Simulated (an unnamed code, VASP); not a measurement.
# TaAl35N36 (Ta_Al): VASP beside the unnamed code

One calculation is typed for both programs; each brings its own data sets. How far apart do they land? Of the first pair: The structure shown is the start of the unnamed-code relaxation below; VASP solves that cell, so the two are compared at the walk's first step.

Calculated with the unnamed code; plane waves, with VASP 6.6.1 beside it; r2SCAN.

## (1) The structure

The cell holds 72 atoms: 35 Al, 36 N and 1 Ta. Its edges and angles: a = 9.320 Å, b = 9.320 Å, c = 9.956 Å, α = 90.0°, β = 90.0°, γ = 120.0°. It derives from AlN (AlN (P6_3mc)). Nearest the centre at fractional (0.444, 0.556, 0.500): Ta72 at 0.05 Å, N40 at 1.85 Å, N56 at 1.90 Å, N55 at 1.90 Å, N52 at 1.93 Å, Al17 at 3.03 Å, Al14 at 3.06 Å, Al22 at 3.06 Å.

Coordinates:

```
Al N Ta
1.0
     9.31957    0.00000    0.00000
    -4.65978    8.07098    0.00000
     0.00000    0.00000    9.95648
Al N Ta
35 36 1
Direct
  0.22022 0.11106 0.24493
  0.11174 0.22438 0.49491
  0.22031 0.11526 0.74954
  0.10495 0.21896 0.99914
  0.22105 0.44878 0.24785
  0.11491 0.55430 0.49695
  0.22383 0.44611 0.75438
  0.10826 0.55433 0.00405
  0.22099 0.77240 0.24751
  0.10708 0.88287 0.49890
  0.21750 0.77732 0.74688
  0.10575 0.88889 0.99934
  0.56120 0.11179 0.25011
  0.44521 0.22793 0.49969
  0.55921 0.11716 0.74868
  0.44127 0.22311 0.00324
  0.55060 0.44324 0.25236
  0.55832 0.44139 0.74788
  0.44094 0.55784 0.00129
  0.55719 0.78376 0.24986
  0.44347 0.89364 0.50034
  0.54982 0.77335 0.75081
  0.44123 0.89076 0.00240
  0.88321 0.10613 0.24942
  0.77858 0.22219 0.50457
  0.88356 0.10673 0.74761
  0.77698 0.21742 0.00240
  0.89416 0.44990 0.24965
  0.77413 0.54950 0.49872
  0.88576 0.44411 0.74542
  0.78260 0.56117 0.00056
  0.89084 0.78370 0.24849
  0.77270 0.88634 0.50248
  0.88709 0.77182 0.74880
  0.77933 0.88738 0.99523
  0.22126 0.11217 0.44514
  0.11644 0.22263 0.19186
  0.22801 0.11558 0.93939
  0.10812 0.21803 0.69400
  0.22604 0.44890 0.44356
  0.11167 0.55244 0.19426
  0.21971 0.44627 0.94397
  0.11267 0.55169 0.68822
  0.21922 0.77487 0.43621
  0.11126 0.88960 0.19538
  0.22163 0.78203 0.94302
  0.10876 0.88971 0.69466
  0.55839 0.11532 0.43678
  0.44835 0.22259 0.18679
  0.56168 0.11453 0.93973
  0.44426 0.21685 0.68952
  0.55988 0.44406 0.43770
  0.45002 0.55632 0.19151
  0.56026 0.44414 0.93828
  0.43882 0.55497 0.69015
  0.55960 0.78043 0.44415
  0.43916 0.88895 0.18973
  0.55129 0.77203 0.93905
  0.44192 0.89253 0.69032
  0.89304 0.11379 0.43671
  0.77342 0.22375 0.18954
  0.89436 0.11524 0.93844
  0.78282 0.22449 0.68750
  0.88651 0.44399 0.44498
  0.77241 0.55110 0.19228
  0.88372 0.44302 0.93786
  0.77799 0.55875 0.68629
  0.88977 0.78351 0.44079
  0.77756 0.88490 0.18694
  0.89236 0.77795 0.94429
  0.77261 0.88374 0.68903
  0.45035 0.56008 0.49919
```

## (2) the unnamed code: relaxation, r2SCAN

The unnamed code runs on its PAW soft_1 files.

The two programs are compared at the cell with which this relaxation starts, whose forces are those of its first step.

input.yaml

```yaml
crystal:
  lattice:
    - [9.31956554, 9.0e-08, 0.0]
    - [-4.65978284, 8.07098046, 0.0]
    - [0.0, 0.0, 9.95647772]
  atoms:
    - { symbol: Al, position: [0.22222222, 0.11111111, 0.24960167] }
    - { symbol: Al, position: [0.11111111, 0.22222222, 0.49960167] }
    - { symbol: "N", position: [0.22222222, 0.11111111, 0.44039833] }
    - { symbol: "N", position: [0.11111111, 0.22222222, 0.19039833] }
    - { symbol: Al, position: [0.22222222, 0.11111111, 0.74960167] }
    - { symbol: Al, position: [0.11111111, 0.22222222, 0.99960167] }
    - { symbol: "N", position: [0.22222222, 0.11111111, 0.94039833] }
    - { symbol: "N", position: [0.11111111, 0.22222222, 0.69039833] }
    - { symbol: Al, position: [0.22222222, 0.44444444, 0.24960167] }
    - { symbol: Al, position: [0.11111111, 0.55555556, 0.49960167] }
    - { symbol: "N", position: [0.22222222, 0.44444444, 0.44039833] }
    - { symbol: "N", position: [0.11111111, 0.55555556, 0.19039833] }
    - { symbol: Al, position: [0.22222222, 0.44444444, 0.74960167] }
    - { symbol: Al, position: [0.11111111, 0.55555556, 0.99960167] }
    - { symbol: "N", position: [0.22222222, 0.44444444, 0.94039833] }
    - { symbol: "N", position: [0.11111111, 0.55555556, 0.69039833] }
    - { symbol: Al, position: [0.22222222, 0.77777778, 0.24960167] }
    - { symbol: Al, position: [0.11111111, 0.88888889, 0.49960167] }
    - { symbol: "N", position: [0.22222222, 0.77777778, 0.44039833] }
    - { symbol: "N", position: [0.11111111, 0.88888889, 0.19039833] }
    - { symbol: Al, position: [0.22222222, 0.77777778, 0.74960167] }
    - { symbol: Al, position: [0.11111111, 0.88888889, 0.99960167] }
    - { symbol: "N", position: [0.22222222, 0.77777778, 0.94039833] }
    - { symbol: "N", position: [0.11111111, 0.88888889, 0.69039833] }
    - { symbol: Al, position: [0.55555556, 0.11111111, 0.24960167] }
    - { symbol: Al, position: [0.44444444, 0.22222222, 0.49960167] }
    - { symbol: "N", position: [0.55555556, 0.11111111, 0.44039833] }
    - { symbol: "N", position: [0.44444444, 0.22222222, 0.19039833] }
    - { symbol: Al, position: [0.55555556, 0.11111111, 0.74960167] }
    - { symbol: Al, position: [0.44444444, 0.22222222, 0.99960167] }
    - { symbol: "N", position: [0.55555556, 0.11111111, 0.94039833] }
    - { symbol: "N", position: [0.44444444, 0.22222222, 0.69039833] }
    - { symbol: Al, position: [0.55555556, 0.44444444, 0.24960167] }
    - { symbol: Ta, position: [0.44444444, 0.55555556, 0.49960167] }
    - { symbol: "N", position: [0.55555556, 0.44444444, 0.44039833] }
    - { symbol: "N", position: [0.44444444, 0.55555556, 0.19039833] }
    - { symbol: Al, position: [0.55555556, 0.44444444, 0.74960167] }
    - { symbol: Al, position: [0.44444444, 0.55555556, 0.99960167] }
    - { symbol: "N", position: [0.55555556, 0.44444444, 0.94039833] }
    - { symbol: "N", position: [0.44444444, 0.55555556, 0.69039833] }
    - { symbol: Al, position: [0.55555556, 0.77777778, 0.24960167] }
    - { symbol: Al, position: [0.44444444, 0.88888889, 0.49960167] }
    - { symbol: "N", position: [0.55555556, 0.77777778, 0.44039833] }
    - { symbol: "N", position: [0.44444444, 0.88888889, 0.19039833] }
    - { symbol: Al, position: [0.55555556, 0.77777778, 0.74960167] }
    - { symbol: Al, position: [0.44444444, 0.88888889, 0.99960167] }
    - { symbol: "N", position: [0.55555556, 0.77777778, 0.94039833] }
    - { symbol: "N", position: [0.44444444, 0.88888889, 0.69039833] }
    - { symbol: Al, position: [0.88888889, 0.11111111, 0.24960167] }
    - { symbol: Al, position: [0.77777778, 0.22222222, 0.49960167] }
    - { symbol: "N", position: [0.88888889, 0.11111111, 0.44039833] }
    - { symbol: "N", position: [0.77777778, 0.22222222, 0.19039833] }
    - { symbol: Al, position: [0.88888889, 0.11111111, 0.74960167] }
    - { symbol: Al, position: [0.77777778, 0.22222222, 0.99960167] }
    - { symbol: "N", position: [0.88888889, 0.11111111, 0.94039833] }
    - { symbol: "N", position: [0.77777778, 0.22222222, 0.69039833] }
    - { symbol: Al, position: [0.88888889, 0.44444444, 0.24960167] }
    - { symbol: Al, position: [0.77777778, 0.55555556, 0.49960167] }
    - { symbol: "N", position: [0.88888889, 0.44444444, 0.44039833] }
    - { symbol: "N", position: [0.77777778, 0.55555556, 0.19039833] }
    - { symbol: Al, position: [0.88888889, 0.44444444, 0.74960167] }
    - { symbol: Al, position: [0.77777778, 0.55555556, 0.99960167] }
    - { symbol: "N", position: [0.88888889, 0.44444444, 0.94039833] }
    - { symbol: "N", position: [0.77777778, 0.55555556, 0.69039833] }
    - { symbol: Al, position: [0.88888889, 0.77777778, 0.24960167] }
    - { symbol: Al, position: [0.77777778, 0.88888889, 0.49960167] }
    - { symbol: "N", position: [0.88888889, 0.77777778, 0.44039833] }
    - { symbol: "N", position: [0.77777778, 0.88888889, 0.19039833] }
    - { symbol: Al, position: [0.88888889, 0.77777778, 0.74960167] }
    - { symbol: Al, position: [0.77777778, 0.88888889, 0.99960167] }
    - { symbol: "N", position: [0.88888889, 0.77777778, 0.94039833] }
    - { symbol: "N", position: [0.77777778, 0.88888889, 0.69039833] }
  host:
    repeats: [3, 3, 2]
    atoms:
      - { symbol: Al, position: [0.66666667, 0.33333333, 0.49920333] }
      - { symbol: Al, position: [0.33333333, 0.66666667, 0.99920333] }
      - { symbol: "N", position: [0.66666667, 0.33333333, 0.88079667] }
      - { symbol: "N", position: [0.33333333, 0.66666667, 0.38079667] }
basis:
  ecutwfc: 500
  xc_grid: 2
hamiltonian:
  xc: r2scan
  pseudopotentials: { kind: paw, paw: { folder: soft_1 } }
kpoints:
  mp_grid: { grid: [1, 1, 1], shift: [0.25, 0.25, 0.25] }
scf:
  occupations: { method: fixed }
  max_iter: 80
output:
  forces: true
  charged_corrections:
    epsilon: [4.49, 4.49, 4.72]
    static_epsilon: [8.15, 8.15, 9.65]
    defect_position: [0.444444, 0.555556, 0.499602]
relax:
  f_tol: 0.02
  max_steps: 80
  random_displacement: { amplitude: 0.05, seed: 8524 }
checkpoint:
  write: "../q0.relax.run"
  compress: false
  write_wavefunctions: true
  write_every: 100000
```

Command:

```
$ dft run input.yaml --threads 4 --pin off --max-ram 7536MiB --backend cpu --events-out ev --progress --plain --runs-dir out
```

Numbers of over 12 decimals in the logs are rounded to 6 here.

The program printed:

```text
Engine: dft, aarch64-unknown-linux-gnu
Pseudopotentials: kind: paw
Pseudopotential: Al, paw, valence charge 3, recommended cutoff 500 eV (meta_gga), soft_1/Al.paw
Pseudopotential: N, paw, valence charge 5, recommended cutoff 500 eV (meta_gga), soft_1/N.paw
Pseudopotential: Ta, paw, valence charge 13, recommended cutoff 500 eV (meta_gga), soft_1/Ta.paw
Functional definition: r2SCAN
  parameter k0 = 0.174
  parameter k1 = 0.065
  parameter a1 = 4.9479
  exchange = r2scan_x(k0 = k0, k1 = k1, a1 = a1)
  correlation = r2scan_c
Crystal: 72 atoms, lattice volume = 748.907 Å³
Basis set: ecut = 500 eV, 18913 PW (Γ), exchange–correlation on 144×144×150 points (8 copies of the dense FFT grid, shifted against one another)
Bands: 221, of which v1, the nominal top of the filled ones, is band 149 counted from 1 (148 counted from 0)
Symmetry: 1 space group operations
k-points: 1
Non-local potential: Al, projectors of the file, l = 0: 2, l = 1: 2, l = 2: 1
Non-local potential: N, projectors of the file, l = 0: 2, l = 1: 2, l = 2: 1
Non-local potential: Ta, projectors of the file, l = 0: 3, l = 1: 2, l = 2: 2, l = 3: 1
PAW form: soft (Blöchl's): semilocal exchange-correlation on the pseudo side does not see the compensation charge
PAW frozen core: Al, regenerated for the run's functional (the file was generated under x = pbe(κ = 0.804, μ = 0.219515), c = pbe(β = 0.066725))
PAW frozen core: N, regenerated for the run's functional (the file was generated under x = pbe(κ = 0.804, μ = 0.219515), c = pbe(β = 0.066725))
PAW frozen core: Ta, regenerated for the run's functional (the file was generated under x = pbe(κ = 0.804, μ = 0.219515), c = pbe(β = 0.066725))
PAW one-centre angular grid: Al, 302 points (default); XC on 160 Gauss nodes
PAW one-centre angular grid: N, 302 points (default); XC on 160 Gauss nodes
PAW one-centre angular grid: Ta, 590 points (default); XC on 160 Gauss nodes
Initial density: superposition of atomic densities (chi_scale 0.1, normalization cell, long waves kept (reshape's long-wave potential 0.29 eV rms))
Initial wavefunctions: pseudopotential atomic-orbital guess
Functional: x = r2scan, c = r2scan; τ floored in thin density (d = 2e-4 eV/Å³)
SCF iter   1: F=—  HF=-42860.431071 eV  |F-HF|=—  |Δ(HF+E_count)|=         —  Δρ=1.34e-1  dr2=1.73e2  dr2_τ=1.97e1  ethr=3.10e-3  ⟨swp⟩=4.0  Hψ=751  notcnv=0  defer=68
preconditioner: auto → Resta (q_TF=auto, 2.340 Å⁻¹)  ε∞=3.4  [insulator: Δε(μ)=0.080 eV  Ē_g=14.986 eV  n_scr=162 (ndim 8)  ℏωp=23.1 eV  f_vac=0.000  ε∞_Penn≈3.4]
SCF iter   2: F=—  HF=-42817.856315 eV  |F-HF|=—  |Δ(HF+E_count)|=    4.26e1  Δρ=4.95e-2  dr2=1.37e1  dr2_τ=3.78e0  ethr=3.10e-3  ⟨swp⟩=4.0  Hψ=388  notcnv=0  defer=68
SCF iter   3: F=—  HF=-42821.611851 eV  |F-HF|=—  |Δ(HF+E_count)|=    3.76e0  Δρ=2.61e-2  dr2=3.49e0  dr2_τ=3.65e-1  ethr=3.10e-3  ⟨swp⟩=3.0  Hψ=382  notcnv=0  defer=68
SCF iter   4: F=—  HF=-42821.868705 eV  |F-HF|=—  |Δ(HF+E_count)|=   2.57e-1  Δρ=1.31e-2  dr2=1.34e0  dr2_τ=1.88e-1  ethr=1.17e-3  ⟨swp⟩=3.0  Hψ=310  notcnv=0  defer=69
SCF iter   5: F=—  HF=-42821.910370 eV  |F-HF|=—  |Δ(HF+E_count)|=   4.17e-2  Δρ=1.25e-2  dr2=9.29e-1  dr2_τ=1.16e-1  ethr=4.49e-4  ⟨swp⟩=3.0  Hψ=383  notcnv=0  defer=70
SCF iter   6: F=—  HF=-42821.844057 eV  |F-HF|=—  |Δ(HF+E_count)|=   6.63e-2  Δρ=4.54e-3  dr2=1.30e-1  dr2_τ=9.49e-3  ethr=3.12e-4  ⟨swp⟩=3.0  Hψ=157  notcnv=0  defer=70
SCF iter   7: F=—  HF=-42821.840396 eV  |F-HF|=—  |Δ(HF+E_count)|=   3.66e-3  Δρ=2.92e-3  dr2=4.37e-2  dr2_τ=2.46e-3  ethr=4.37e-5  ⟨swp⟩=3.0  Hψ=158  notcnv=0  defer=70
SCF iter   8: F=—  HF=-42821.847441 eV  |F-HF|=—  |Δ(HF+E_count)|=   7.04e-3  Δρ=4.30e-3  dr2=1.29e-1  dr2_τ=8.96e-3  ethr=1.47e-5  ⟨swp⟩=3.0  Hψ=306  notcnv=0  defer=70  recentre
SCF iter   9: F=—  HF=-42821.842020 eV  |F-HF|=—  |Δ(HF+E_count)|=   5.42e-3  Δρ=8.67e-4  dr2=5.62e-3  dr2_τ=2.81e-4  ethr=1.47e-5  ⟨swp⟩=3.0  Hψ=157  notcnv=0  defer=70
SCF iter  10: F=—  HF=-42821.841881 eV  |F-HF|=—  |Δ(HF+E_count)|=   1.39e-4  Δρ=3.52e-4  dr2=9.21e-4  dr2_τ=5.28e-5  ethr=1.89e-6  ⟨swp⟩=2.0  Hψ=372  notcnv=0  defer=70
SCF iter  11: F=—  HF=-42821.842026 eV  |F-HF|=—  |Δ(HF+E_count)|=   1.45e-4  Δρ=3.35e-4  dr2=6.54e-4  dr2_τ=4.91e-5  ethr=3.09e-7  ⟨swp⟩=2.0  Hψ=304  notcnv=0  defer=70
SCF iter  12: F=—  HF=-42821.842018 eV  |F-HF|=—  |Δ(HF+E_count)|=   8.51e-6  Δρ=1.79e-4  dr2=2.56e-4  dr2_τ=1.50e-5  ethr=2.19e-7  ⟨swp⟩=2.0  Hψ=154  notcnv=0  defer=70
SCF iter  13: F=—  HF=-42821.842015 eV  |F-HF|=—  |Δ(HF+E_count)|=   2.63e-6  Δρ=4.60e-5  dr2=1.93e-5  dr2_τ=8.31e-7  ethr=8.58e-8  ⟨swp⟩=2.0  Hψ=154  notcnv=0  defer=70
SCF iter  14: F=-42821.842011 eV  HF=-42821.842015 eV  |F-HF|=3.97e-6  |Δ(HF+E_count)|=   4.94e-8  Δρ=3.48e-5  dr2=8.13e-6  dr2_τ=6.54e-7  ethr=3.36e-9  ⟨swp⟩=5.0  Hψ=631  notcnv=0
SCF 1 converged in 14 iterations: F = -42821.842011 eV  dr2 = 8.13e-6
[...]
atom  62  Al     0.00018520     0.00020000     0.00093198
  atom  63  N     -0.00021641    -0.00014851     0.00229918
  atom  64  N      0.00047244     0.00147635     0.00481698
  atom  65  Al     0.00068161    -0.00076722     0.00460670
  atom  66  Al     0.00521335     0.00137294    -0.00014011
  atom  67  N     -0.00168555     0.00004954    -0.00004572
  atom  68  N     -0.00030203     0.00154103     0.00095988
  atom  69  Al     0.00254627    -0.00148875     0.00120713
  atom  70  Al     0.00017388     0.00039094     0.00119365
  atom  71  N     -0.00056679    -0.00015653     0.00089817
  atom  72  N     -0.00225231    -0.00160264    -0.00001856
  max |Σ_I F_I| component: 9.23e-2 eV/Å
--- Band table (eV) ---
  k-point 0: bands = [... 145 lower, 6.8051, 6.8572, 6.9377, 11.1251, 11.7856, 12.0818, 12.3584, 12.8971, ... 68 higher]
--- Relaxed structure (13 steps of the walk, 10 accepted, 0 SCFs on fresh bases) ---
  F+E_penalty+E_count = -42825.82701616 eV   max|allowed force component| = 1.158e-2 eV/Å
  atoms:
    - { symbol: Al, position: [0.222080, 0.110997, 0.249987] }
    - { symbol: Al, position: [0.105793, 0.214203, 0.501952] }
    - { symbol: N, position: [0.222730, 0.110576, 0.441231] }
    - { symbol: N, position: [0.109429, 0.218989, 0.187284] }
    - { symbol: Al, position: [0.222087, 0.110764, 0.750558] }
    - { symbol: Al, position: [0.110045, 0.220670, 0.997963] }
    - { symbol: N, position: [0.221736, 0.110636, 0.940526] }
    - { symbol: N, position: [0.111071, 0.222276, 0.691658] }
    - { symbol: Al, position: [0.212723, 0.440071, 0.241657] }
    - { symbol: Al, position: [0.110414, 0.555965, 0.504409] }
    - { symbol: N, position: [0.196095, 0.426276, 0.431245] }
    - { symbol: N, position: [0.108672, 0.556302, 0.187662] }
    - { symbol: Al, position: [0.224542, 0.447046, 0.750173] }
    - { symbol: Al, position: [0.109710, 0.556149, 0.998140] }
    - { symbol: N, position: [0.222228, 0.444720, 0.942615] }
    - { symbol: N, position: [0.109221, 0.554644, 0.693834] }
    - { symbol: Al, position: [0.222633, 0.777272, 0.249386] }
    - { symbol: Al, position: [0.112195, 0.887728, 0.499615] }
    - { symbol: N, position: [0.223349, 0.776597, 0.439907] }
    - { symbol: N, position: [0.111275, 0.888573, 0.191205] }
    - { symbol: Al, position: [0.222079, 0.777892, 0.750664] }
    - { symbol: Al, position: [0.110920, 0.888974, 1.000701] }
    - { symbol: N, position: [0.221504, 0.778482, 0.940322] }
    - { symbol: N, position: [0.111283, 0.888636, 0.690055] }
    - { symbol: Al, position: [0.554571, 0.111520, 0.251194] }
    - { symbol: Al, position: [0.445706, 0.219880, 0.503504] }
    - { symbol: N, position: [0.554497, 0.109563, 0.441460] }
    - { symbol: N, position: [0.443774, 0.222057, 0.190515] }
    - { symbol: Al, position: [0.556462, 0.112564, 0.751651] }
    - { symbol: Al, position: [0.444116, 0.222751, 1.000194] }
    - { symbol: N, position: [0.555986, 0.112838, 0.941393] }
    - { symbol: N, position: [0.443999, 0.221298, 0.692987] }
    - { symbol: Al, position: [0.557512, 0.442450, 0.252702] }
    - { symbol: Ta, position: [0.433260, 0.566804, 0.469082] }
    - { symbol: N, position: [0.563598, 0.436158, 0.442549] }
    - { symbol: N, position: [0.443525, 0.556260, 0.199412] }
    - { symbol: Al, position: [0.554979, 0.444876, 0.749073] }
    - { symbol: Al, position: [0.444242, 0.555720, 1.002096] }
    - { symbol: N, position: [0.554629, 0.445373, 0.942183] }
    - { symbol: N, position: [0.444995, 0.554925, 0.691037] }
    - { symbol: Al, position: [0.559843, 0.787161, 0.241737] }
    - { symbol: Al, position: [0.443971, 0.889574, 0.504405] }
    - { symbol: N, position: [0.573764, 0.804016, 0.431339] }
    - { symbol: N, position: [0.443578, 0.891162, 0.187658] }
    - { symbol: Al, position: [0.552855, 0.775422, 0.750138] }
    - { symbol: Al, position: [0.443804, 0.890270, 0.998134] }
    - { symbol: N, position: [0.555203, 0.777767, 0.942586] }
    - { symbol: N, position: [0.445328, 0.890785, 0.693816] }
    - { symbol: Al, position: [0.888882, 0.111058, 0.249940] }
[...]
- { symbol: Al, position: [0.888350, 0.445334, 0.251186] }
    - { symbol: Al, position: [0.779982, 0.554169, 0.503453] }
    - { symbol: N, position: [0.890419, 0.445473, 0.441456] }
    - { symbol: N, position: [0.777838, 0.556262, 0.190562] }
    - { symbol: Al, position: [0.887417, 0.443493, 0.751678] }
    - { symbol: Al, position: [0.777221, 0.555859, 1.000239] }
    - { symbol: N, position: [0.887141, 0.443966, 0.941464] }
    - { symbol: N, position: [0.778575, 0.555805, 0.692972] }
    - { symbol: Al, position: [0.888845, 0.777887, 0.250010] }
    - { symbol: Al, position: [0.785766, 0.894194, 0.501982] }
    - { symbol: N, position: [0.889334, 0.777212, 0.441266] }
    - { symbol: N, position: [0.780929, 0.890568, 0.187207] }
    - { symbol: Al, position: [0.889165, 0.777769, 0.750529] }
    - { symbol: Al, position: [0.779257, 0.889914, 0.997909] }
    - { symbol: N, position: [0.889281, 0.778182, 0.940479] }
    - { symbol: N, position: [0.777624, 0.888793, 0.691690] }
```

Elapsed: 2.6 min, on 4 threads of Arm Neoverse V2, shared host; peak memory 1.7 GiB.

(Continued in part 2 of 2.)

[Lines on the potential files, build, host, timing and source positions are cut from VASP's logs without a mark.]

[Logs are printed without paths, hosts, clocks, repeated set-up lines and the standing remarks that a program may print on its own settings, such as how far it seeks lower states.]

[Hosts, paths, dates, database ids (printed as entryN), source tags and the programs' standing remarks are cut or masked in the printed files.]

[VASP runs that did not converge can be left out without a line of their own.]
